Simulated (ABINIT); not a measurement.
Runs of ABINIT 10.8.3 (patched build) on SbAs. It takes space group R3m (No. 160, trigonal). The conventional cell has a = 4.065 Å, b = 4.065 Å, c = 11.150 Å, α = 90.00°, β = 90.00°, γ = 120.00°. Around Sb (site symmetry 3m) lie 3 As at 2.73 Å. As (site symmetry 3m) is surrounded by 3 Sb at 2.73 Å. The cell is a database's computed one.

```csv
task,level,potentials or basis,cell,k mesh,cutoff (eV),fine-grid cutoff,cell freedom (optcell),cutoff smearing ecutsm (Ha),optimiser (ionmov),force stop (Ha/bohr),mesh quality,gap on the mesh (eV),pressure (GPa),V0 of scaled cells (Å³/atom),B0 (GPa),largest force (eV/Å)
equation of state,LDA,JTH PAW LDA v2.0 sp,as given,8 × 8 × 8,544,1088.46 eV,-,-,-,-,not flagged,-,-,25.45,(b),-
single point,LDA,JTH PAW LDA v2.0,as given,6 × 6 × 6,408,816.342 eV,-,-,-,-,not flagged,none,-,-,-,(c)
single point,PBEsol,PseudoDojo NC SR PBEsol v0.4.1 standard,as given,8 × 8 × 8,1143,-,-,-,-,-,not flagged,none,-1.6,-,-,0.12
equation of state,PBEsol,PseudoDojo NC SR PBEsol v0.4.1 standard,as given,8 × 8 × 8,1143,-,-,-,-,-,not flagged,-,-,25.91,(d),-
band structure,LDA,JTH PAW LDA v2.0 sp,as given,8 × 8 × 8,544,1088.46 eV,-,-,-,-,not flagged,none,-2.8,-,-,0.06
single point,LDA,JTH PAW LDA v2.0,as given,3 × 3 × 3,408,816.342 eV,-,-,-,-,coarse,(a),-,-,-,0.22
relaxation of cell and atoms,PBEsol,PseudoDojo NC SR PBEsol v0.4.1 standard,relaxed,7 × 7 × 7,1143,-,2,0.5,22,0.0002,not flagged,0.38,0.0,-,-,-
band structure,LDA,JTH PAW LDA v2.0,as given,8 × 8 × 8,408,816.342 eV,-,-,-,-,not flagged,none,-,-,-,-
band structure,r2SCAN,unnamed-code NC r2SCAN,as given,5 × 5 × 5,1469,-,-,-,-,-,coarse,-,-,-,-,0.18
band structure,LDA-PZ,JTH PAW LDA v2.0,as given,8 × 8 × 8,408,816.342 eV,-,-,-,-,not flagged,none,-,-,-,0.01
single point,LDA,JTH PAW LDA v2.0,as given,10 × 10 × 10,408,816.342 eV,-,-,-,-,not flagged,none,-,-,-,0.01
single point,LDA,JTH PAW LDA v2.0,as given,5 × 5 × 5,408,816.342 eV,-,-,-,-,coarse,-,-,-,-,0.12
```

Alike in all rows: no spin polarisation; smearing fermi-dirac 0.05 eV.

Question: Fill in the values left out.

Answer: (a) 1.41; (b) 70; (c) 0.05; (d) 66.

Caveats: some runs use coarse meshes; pressures at fixed basis lie under the slope of the energies (some runs); the cell was scaled at fixed shape and fractional positions, which overstates the stiffness of a crystal with free parameters, most of all of layers and chains (some runs); this set keeps more shells in the core, which shifts pressures and gaps (some runs); spin-orbit coupling is left out, which moves the levels of the heavy elements (some runs); an odd mesh through Γ misses points on the zone boundary, where band edges often lie (some runs).

A k mesh can miss the band edges, and the runs leave out spin-orbit coupling on As, Sb.

A gap of «none» marks a metal or a gap under the smearing width.

Not every run made on this cell is shown here.

Run times: 12 timed runs behind this (inputs of 2 atoms) took 5.4 s to 18 min of wall time each (median 61 s), on 1 to 4 threads or MPI ranks of various Arm Neoverse and Intel Xeon processors. For example: LDA single point (4 runs), 5.4 to 79 s each on one thread; LDA band structure (2 runs), 30 to 42 s each on one thread; PBEsol single point, 70 s on 4 MPI ranks; LDA equation of state, 3 min on one thread; PBEsol cell relaxation, 10 min on 4 MPI ranks; r2SCAN band structure, 18 min on 4 MPI ranks. Launch command of the longest: `mpirun --bind-to none -np 4 abinit run.abi > log 2>&1`. Each time covers all that its run computed. The hosts were shared, so the times are rough.
